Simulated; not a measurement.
# MgIn2S4: a single-point run

The task is a single point on MgIn2S4 that gives the gradients at the nuclei.

Method: DFT, PBE, plane-wave PAW, default files, scalar-relativistic.

### 1 Starting point

Symmetry: Fd-3m, No. 227, cubic system. Conventional cell: a = 10.687 Å, b = 10.687 Å, c = 10.687 Å, α = 90.00°, β = 90.00°, γ = 90.00°. Around Mg (site symmetry -43m) lie 4 S at 2.48 Å. Around In (site symmetry -3m) lie 6 S at 2.58 Å. S (site symmetry 3m) has 1 Mg at 2.48 Å and 3 In at 2.58 Å as nearest neighbours.

Structure file:

```cif
data_structure
_symmetry_space_group_name_H-M 'P 1'
_symmetry_Int_Tables_number 1
_cell_length_a 7.5569
_cell_length_b 7.5569
_cell_length_c 7.5569
_cell_angle_alpha 60.000
_cell_angle_beta 60.000
_cell_angle_gamma 60.000
_cell_volume 305.15
loop_
_atom_site_label
_atom_site_type_symbol
_atom_site_fract_x
_atom_site_fract_y
_atom_site_fract_z
_atom_site_occupancy
Mg1 Mg 0.00000 0.00000 0.00000 1
Mg2 Mg 0.25000 0.25000 0.25000 1
In1 In 0.62500 0.62500 0.62500 1
In2 In 0.12500 0.62500 0.62500 1
In3 In 0.62500 0.62500 0.12500 1
In4 In 0.62500 0.12500 0.62500 1
S1 S 0.38400 0.38400 0.38400 1
S2 S 0.40200 0.86600 0.86600 1
S3 S 0.38400 0.38400 0.84800 1
S4 S 0.86600 0.40200 0.86600 1
S5 S 0.84800 0.38400 0.38400 1
S6 S 0.86600 0.86600 0.86600 1
S7 S 0.38400 0.84800 0.38400 1
S8 S 0.86600 0.86600 0.40200 1
```

### 2 Input and run

The input, input.yaml:

```yaml
crystal:
  lattice:
    - [0.0, 5.3435, 5.3435]
    - [5.3435, 0.0, 5.3435]
    - [5.3435, 5.3435, 0.0]
  atoms:
    - { symbol: Mg, position: [0.0, 0.0, 0.0] }
    - { symbol: Mg, position: [0.25, 0.25, 0.25] }
    - { symbol: In, position: [0.625, 0.625, 0.625] }
    - { symbol: In, position: [0.125, 0.625, 0.625] }
    - { symbol: In, position: [0.625, 0.625, 0.125] }
    - { symbol: In, position: [0.625, 0.125, 0.625] }
    - { symbol: S, position: [0.384, 0.384, 0.384] }
    - { symbol: S, position: [0.402, 0.866, 0.866] }
    - { symbol: S, position: [0.384, 0.384, 0.848] }
    - { symbol: S, position: [0.866, 0.402, 0.866] }
    - { symbol: S, position: [0.848, 0.384, 0.384] }
    - { symbol: S, position: [0.866, 0.866, 0.866] }
    - { symbol: S, position: [0.384, 0.848, 0.384] }
    - { symbol: S, position: [0.866, 0.866, 0.402] }
kpoints:
  mp_grid: { grid: [1, 1, 1] }
scf:
  occupations: { method: fermi_dirac, width: 0.02 }
  max_iter: 100
hamiltonian:
  xc: pbe
  pseudopotentials: { kind: paw }
output:
  forces: true
  stress: true
  populations: true
  efg:
    quadrupole_moments_barn: { Mg: 0.1994, In: 0.772, S: -0.0694 }
    contact_densities: true
```

Command:

```console
> dft run input.yaml --threads 1 --pin off --max-ram 2560MiB --backend cpu --events-out ev --progress --plain --runs-dir out
```

Q: Will this input give a usable result? If not, why, and what should change?

This run ends as converged, with warnings (gradients without spin orbit). Convergence says nothing about whether the input makes sense.

The suspect setting: kpoints.mp_grid.grid is [1, 1, 1]. The zone is sampled at a single point, which suits only large cells or molecules.

Run again and compare: set kpoints.mp_grid.grid to [5, 5, 5].

Run times: of two timed runs behind this (inputs of 14 atoms), the shorter took 3.1 s of wall time and the longer 12 s, on one thread of Intel Xeon 6975P-C (Granite Rapids). The hosts were shared, so the times are rough. The program was a development build.
